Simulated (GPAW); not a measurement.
**SnS2 (Berndtite-2T): band structure with BLYP**

The system is SnS2 (Berndtite-2T).

```
Sn S
1.0
     3.63900    0.00000    0.00000
    -1.81950    3.15147    0.00000
     0.00000    0.00000    5.86800
Sn S
1 2
Direct
  0.00000 0.00000 0.00000
  0.66667 0.33333 0.75000
  0.33333 0.66667 0.25000
```

```yaml
Program: GPAW 26.7.0
Task: band structure
Functional: BLYP
Potentials_or_basis: PAW data sets generated in the run's folder for this functional
Cutoff: 600 eV
Basis: pw
k_mesh: 8 × 8 × 5
Occupations: fermi-dirac, width 0.05 eV
Spin: no spin polarisation
Eigensolver: davidson
Maxiter: 150
Band_path: GMKGALHA,LM,KH
Band_points: 60
```

- Pressure: 8.3 GPa
- Largest force: 0.472 eV/Å
- Band gap on the k mesh: 1.45 eV, indirect (least direct gap 1.89 eV)
- Band gap along the path: 1.41 eV, indirect (least direct gap 1.89 eV)

Forces in eV/Å, atoms in the order of the input:
```
Sn   0.000  0.000  0.000
S    0.000  0.000 -0.472
S    0.000  0.000  0.472
```

Stress tensor (GPa, compression positive):
```
8.98 0.00 0.00
0.00 8.98 0.00
0.00 0.00 7.00
```

Levels at the corners of the path, in eV from the valence-band top:
```
point  band 9  band 10  band 11  band 12  band 13  band 14  band 15  band 16  band 17  band 18
    Γ   -0.67    -0.67    -0.37    -0.37    -0.02     1.88     3.76     5.44     5.44     9.07
    M   -4.33    -2.73    -2.55    -1.03    -0.30     1.71     4.55     6.12     6.12     7.63
    K   -3.50    -3.50    -3.20    -1.41    -1.41     1.99     7.02     7.02     7.73     7.99
    Γ   -0.67    -0.67    -0.37    -0.37    -0.02     1.88     3.76     5.44     5.44     9.07
    A   -1.96    -0.76    -0.76    -0.23    -0.23     3.04     3.84     5.18     5.18     8.88
    L   -4.78    -2.39    -1.79    -0.74    -0.65     1.47     4.78     5.58     6.60     6.94
    H   -4.03    -4.03    -3.58    -0.35    -0.35     2.99     5.42     5.42     7.07     8.73
    A   -1.96    -0.76    -0.76    -0.23    -0.23     3.04     3.84     5.18     5.18     8.88
    L   -4.78    -2.39    -1.79    -0.74    -0.65     1.47     4.78     5.58     6.60     6.94
    M   -4.33    -2.73    -2.55    -1.03    -0.30     1.71     4.55     6.12     6.12     7.63
    K   -3.50    -3.50    -3.20    -1.41    -1.41     1.99     7.02     7.02     7.73     7.99
    H   -4.03    -4.03    -3.58    -0.35    -0.35     2.99     5.42     5.42     7.07     8.73
```

It took 71 s on 1 thread of Arm Neoverse V2, with other jobs on the host, peak memory 0.32 GiB.

Caveat: spin-orbit coupling is left out, which moves the levels of the heavy elements; this functional lacks dispersion, which binds the layers, so the pressure and a relaxed spacing across them are unreliable.
